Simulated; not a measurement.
## CdWO$_{4}$ in the program, relaxation

Input:

```yaml
crystal:
  lattice:
    - [5.01899, 0.0, 0.0]
    - [0.0, 5.851496, 0.0]
    - [-0.132402, 0.0, 5.056183]
  atoms:
    - { symbol: Cd, position: [0.5, 0.6977, 0.25] }
    - { symbol: Cd, position: [0.5, 0.3023, 0.75] }
    - { symbol: W, position: [0.0, 0.1785, 0.25] }
    - { symbol: W, position: [0.0, 0.8215, 0.75] }
    - { symbol: O, position: [0.203, 0.098, 0.949] }
    - { symbol: O, position: [0.797, 0.098, 0.551] }
    - { symbol: O, position: [0.797, 0.902, 0.051] }
    - { symbol: O, position: [0.203, 0.902, 0.449] }
    - { symbol: O, position: [0.242, 0.372, 0.383] }
    - { symbol: O, position: [0.758, 0.372, 0.117] }
    - { symbol: O, position: [0.758, 0.628, 0.617] }
    - { symbol: O, position: [0.242, 0.628, 0.883] }
  symmetry: { tolerance: 0.0003 }
kpoints:
  mp_grid: { grid: [4, 3, 4], shift: [0, 0, 0] }
magnetization:
  spin_polarized: false
scf:
  occupations: { method: fermi_dirac }
  lower_state_search: "off"
hamiltonian:
  pseudopotentials: { kind: paw }
  xc: pbe
basis:
  ecutwfc: 420
  fft_grid_basis: typed
relax:
  max_steps: 60
  cell: { p_target: 0.0 }
  f_tol: 0.03
output:
  forces: true
  stress: true
  eigenvalues: true
  bader: true
  populations: true
  elf: true
  write_potential: true
  volumetric_format: npy
  dos:
    e_range: [-12, 8]
    de: 0.05
    projected: { site_lists: { Cd: [Cd], O: [O], W: [W] } }
  write_density: true
checkpoint:
  read: saved_state
```

Launch command:

```bash
dft run input.yaml --threads 2 --pin off --max-ram 2560MiB --backend cpu --events-out ev --progress --plain --runs-dir out
```

Origin of the cell: a database entry, scaled a little.

The smearing width isn't typed, so it takes its default of 0.1 eV.

The saved state is a converged single point of the same cell.

Steps («new basis» is an SCF on plane waves selected anew at the same cell):

```json
{"step": "1", "ΔF (meV/atom)": "0.0", "max force component (eV/Å)": "0.339", "P (GPa)": "7.89", "volume (Å³)": "148.49", "SCF iterations": "7", "step was": "accepted"}
{"step": "2", "ΔF (meV/atom)": "-10.2", "max force component (eV/Å)": "0.132", "P (GPa)": "-0.75", "volume (Å³)": "156.41", "SCF iterations": "8", "step was": "accepted"}
{"step": "3", "ΔF (meV/atom)": "-11.0", "max force component (eV/Å)": "0.071", "P (GPa)": "-0.22", "volume (Å³)": "155.81", "SCF iterations": "6", "step was": "accepted"}
{"step": "4", "ΔF (meV/atom)": "-11.2", "max force component (eV/Å)": "0.059", "P (GPa)": "0.01", "volume (Å³)": "155.60", "SCF iterations": "6", "step was": "accepted"}
{"step": "5", "ΔF (meV/atom)": "-11.3", "max force component (eV/Å)": "0.021", "P (GPa)": "0.09", "volume (Å³)": "155.51", "SCF iterations": "7", "step was": "accepted"}
{"step": "6", "ΔF (meV/atom)": "-11.3", "max force component (eV/Å)": "0.016", "P (GPa)": "0.08", "volume (Å³)": "155.59", "SCF iterations": "6", "step was": "accepted"}
{"step": "7", "ΔF (meV/atom)": "-11.3", "max force component (eV/Å)": "0.005", "P (GPa)": "0.01", "volume (Å³)": "155.61", "SCF iterations": "6", "step was": "accepted"}
{"step": "8", "ΔF (meV/atom)": "-14.4", "max force component (eV/Å)": "0.005", "P (GPa)": "0.39", "volume (Å³)": "155.61", "SCF iterations": "8", "step was": "new basis"}
{"step": "9", "ΔF (meV/atom)": "-14.2", "max force component (eV/Å)": "0.127", "P (GPa)": "0.14", "volume (Å³)": "156.18", "SCF iterations": "6", "step was": "accepted"}
{"step": "10", "ΔF (meV/atom)": "-14.2", "max force component (eV/Å)": "0.008", "P (GPa)": "-0.08", "volume (Å³)": "156.25", "SCF iterations": "5", "step was": "accepted"}
{"step": "11", "ΔF (meV/atom)": "-14.3", "max force component (eV/Å)": "0.003", "P (GPa)": "0.02", "volume (Å³)": "156.15", "SCF iterations": "6", "step was": "accepted"}
{"step": "12", "ΔF (meV/atom)": "-14.3", "max force component (eV/Å)": "0.002", "P (GPa)": "0.00", "volume (Å³)": "156.18", "SCF iterations": "5", "step was": "accepted"}
{"step": "13", "ΔF (meV/atom)": "-14.5", "max force component (eV/Å)": "0.002", "P (GPa)": "0.01", "volume (Å³)": "156.18", "SCF iterations": "6", "step was": "new basis"}
```

Step 1, with forces in eV/Å:

```xyz
12
Lattice="5.019 0.000 0.000 0.000 5.851 0.000 -0.132 0.000 5.056" Properties=species:S:1:pos:R:3:forces:R:3 pbc="T T T" step=1
Cd    2.476    4.083    1.264    0.000   -0.217    0.000
Cd    2.410    1.769    3.792    0.000    0.217    0.000
W    -0.033    1.044    1.264    0.000   -0.275    0.000
W    -0.099    4.807    3.792    0.000    0.275    0.000
O     0.893    0.573    4.798   -0.046   -0.215   -0.061
O     3.927    0.573    2.786    0.046   -0.215    0.061
O     3.993    5.278    0.258    0.046    0.215    0.061
O     0.959    5.278    2.270   -0.046    0.215   -0.061
O     1.164    2.177    1.937    0.339    0.298    0.242
O     3.789    2.177    0.592   -0.339    0.298   -0.242
O     3.723    3.675    3.120   -0.339   -0.298   -0.242
O     1.098    3.675    4.465    0.339   -0.298    0.242
```

Step 2, with forces in eV/Å:

```xyz
12
Lattice="5.074 0.000 0.024 0.000 5.983 0.000 -0.110 0.000 5.152" Properties=species:S:1:pos:R:3:forces:R:3 pbc="T T T" step=2
Cd    2.509    4.162    1.300    0.000   -0.094    0.000
Cd    2.455    1.820    3.876    0.000    0.094    0.000
W    -0.027    1.058    1.288    0.000   -0.132    0.000
W    -0.082    4.925    3.864    0.000    0.132    0.000
O     0.909    0.579    4.892   -0.019    0.024    0.054
O     4.000    0.579    2.861    0.019    0.024   -0.054
O     4.055    5.404    0.284    0.019   -0.024   -0.054
O     0.964    5.404    2.316   -0.019   -0.024    0.054
O     1.187    2.187    1.980    0.001    0.036    0.008
O     3.832    2.187    0.620   -0.001    0.036   -0.008
O     3.777    3.796    3.197   -0.001   -0.036   -0.008
O     1.132    3.796    4.556    0.001   -0.036    0.008
```

Step 3, with forces in eV/Å:

```xyz
12
Lattice="5.091 0.000 0.019 0.000 5.983 0.000 -0.115 0.000 5.115" Properties=species:S:1:pos:R:3:forces:R:3 pbc="T T T" step=3
Cd    2.517    4.155    1.288    0.000   -0.055    0.000
Cd    2.459    1.828    3.846    0.000    0.055    0.000
W    -0.029    1.057    1.279    0.000   -0.071    0.000
W    -0.086    4.926    3.836    0.000    0.071    0.000
O     0.909    0.582    4.852   -0.070   -0.049    0.045
O     4.009    0.582    2.840    0.070   -0.049   -0.045
O     4.067    5.401    0.282    0.070    0.049   -0.045
O     0.967    5.401    2.294   -0.070    0.049    0.045
O     1.182    2.194    1.964    0.051    0.004    0.049
O     3.852    2.194    0.612   -0.051    0.004   -0.049
O     3.794    3.789    3.169   -0.051   -0.004   -0.049
O     1.124    3.789    4.522    0.051   -0.004    0.049
```

Step 4, with forces in eV/Å:

```xyz
12
Lattice="5.084 0.000 0.018 0.000 5.982 0.000 -0.116 0.000 5.116" Properties=species:S:1:pos:R:3:forces:R:3 pbc="T T T" step=4
Cd    2.513    4.152    1.288    0.000   -0.043    0.000
Cd    2.455    1.830    3.846    0.000    0.043    0.000
W    -0.029    1.057    1.279    0.000   -0.059    0.000
W    -0.087    4.926    3.837    0.000    0.059    0.000
O     0.907    0.580    4.854   -0.034   -0.025    0.025
O     4.003    0.580    2.837    0.034   -0.025   -0.025
O     4.061    5.402    0.279    0.034    0.025   -0.025
O     0.965    5.402    2.297   -0.034    0.025    0.025
O     1.182    2.192    1.967    0.036    0.013    0.034
O     3.844    2.192    0.609   -0.036    0.013   -0.034
O     3.786    3.790    3.167   -0.036   -0.013   -0.034
O     1.124    3.790    4.525    0.036   -0.013    0.034
```

Step 5, with forces in eV/Å:

```xyz
12
Lattice="5.079 0.000 0.014 0.000 5.987 0.000 -0.119 0.000 5.114" Properties=species:S:1:pos:R:3:forces:R:3 pbc="T T T" step=5
Cd    2.509    4.150    1.286    0.000   -0.009    0.000
Cd    2.450    1.837    3.843    0.000    0.009    0.000
W    -0.030    1.055    1.279    0.000   -0.021    0.000
W    -0.090    4.931    3.836    0.000    0.021    0.000
O     0.903    0.578    4.855    0.004    0.001    0.000
O     3.997    0.578    2.831   -0.004    0.001    0.000
O     4.056    5.409    0.274   -0.004   -0.001    0.000
O     0.963    5.409    2.298    0.004   -0.001    0.000
O     1.181    2.192    1.970    0.007    0.006    0.008
O     3.838    2.192    0.602   -0.007    0.006   -0.008
O     3.779    3.795    3.159   -0.007   -0.006   -0.008
O     1.121    3.795    4.527    0.007   -0.006    0.008
```

Step 6, with forces in eV/Å:

```xyz
12
Lattice="5.079 0.000 0.013 0.000 5.990 0.000 -0.121 0.000 5.114" Properties=species:S:1:pos:R:3:forces:R:3 pbc="T T T" step=6
Cd    2.509    4.153    1.285    0.000   -0.016    0.000
Cd    2.449    1.837    3.841    0.000    0.016    0.000
W    -0.030    1.055    1.278    0.000    0.000    0.000
W    -0.091    4.936    3.835    0.000    0.000    0.000
O     0.901    0.578    4.854    0.006   -0.001   -0.002
O     3.996    0.578    2.829   -0.006   -0.001    0.002
O     4.057    5.412    0.272   -0.006    0.001    0.002
O     0.962    5.412    2.297    0.006    0.001   -0.002
O     1.180    2.191    1.970    0.009    0.010    0.005
O     3.839    2.191    0.599   -0.009    0.010   -0.005
O     3.778    3.799    3.156   -0.009   -0.010   -0.005
O     1.119    3.799    4.527    0.009   -0.010    0.005
```

Step 8, with forces in eV/Å:

```xyz
12
Lattice="5.080 0.000 0.012 0.000 5.990 0.000 -0.122 0.000 5.114" Properties=species:S:1:pos:R:3:forces:R:3 pbc="T T T" step=8
Cd    2.509    4.151    1.284    0.000   -0.001    0.000
Cd    2.448    1.839    3.841    0.000    0.001    0.000
W    -0.030    1.055    1.278    0.000   -0.005    0.000
W    -0.091    4.935    3.835    0.000    0.005    0.000
O     0.901    0.579    4.854    0.002    0.000    0.001
O     3.996    0.579    2.828   -0.002    0.000   -0.001
O     4.057    5.412    0.271   -0.002    0.000   -0.001
O     0.962    5.412    2.297    0.002    0.000    0.001
O     1.180    2.192    1.970   -0.001    0.000   -0.001
O     3.839    2.192    0.599    0.001    0.000    0.001
O     3.778    3.798    3.155    0.001    0.000    0.001
O     1.119    3.798    4.527   -0.001    0.000   -0.001
```

Step 9, with forces in eV/Å:

```xyz
12
Lattice="5.074 0.000 0.018 0.000 6.019 0.000 -0.116 0.000 5.113" Properties=species:S:1:pos:R:3:forces:R:3 pbc="T T T" step=9
Cd    2.508    4.166    1.287    0.000    0.021    0.000
Cd    2.450    1.853    3.844    0.000   -0.021    0.000
W    -0.029    1.059    1.278    0.000   -0.127    0.000
W    -0.087    4.960    3.835    0.000    0.127    0.000
O     0.909    0.580    4.855   -0.021    0.000    0.001
O     3.992    0.580    2.832    0.021    0.000   -0.001
O     4.050    5.439    0.276    0.021    0.000   -0.001
O     0.967    5.439    2.299   -0.021    0.000    0.001
O     1.177    2.195    1.974    0.054    0.057    0.017
O     3.839    2.195    0.600   -0.054    0.057   -0.017
O     3.782    3.824    3.157   -0.054   -0.057   -0.017
O     1.119    3.824    4.531    0.054   -0.057    0.017
```

Step 13, with forces in eV/Å:

```xyz
12
Lattice="5.081 0.000 0.014 0.000 6.010 0.000 -0.120 0.000 5.114" Properties=species:S:1:pos:R:3:forces:R:3 pbc="T T T" step=13
Cd    2.511    4.164    1.286    0.000    0.000    0.000
Cd    2.451    1.846    3.843    0.000    0.000    0.000
W    -0.030    1.056    1.279    0.000   -0.002    0.000
W    -0.090    4.954    3.836    0.000    0.002    0.000
O     0.903    0.580    4.854    0.000    0.000   -0.001
O     3.999    0.580    2.831    0.000    0.000    0.001
O     4.059    5.430    0.274    0.000    0.000    0.001
O     0.963    5.430    2.297    0.000    0.000   -0.001
O     1.180    2.194    1.971    0.000    0.000    0.000
O     3.841    2.194    0.600    0.000    0.000    0.000
O     3.781    3.816    3.157    0.000    0.000    0.000
O     1.120    3.816    4.528    0.000    0.000    0.000
```

| Property | Result |
| --- | --- |
| Free energy lowered by | 14.5 meV/atom |
| Volume change | 5.18 % |
| Final pressure | 0.01 GPa |
| Relaxation steps listed | 13 |
| Gap on the mesh | 3.09 eV |

Caveats: no spin-orbit coupling, though heavy elements are present; the relaxation held the start's symmetry, so the end may be a saddle point.

It ran for 95 s of wall time on 2 CPU thread(s) of a shared host, from a saved density.
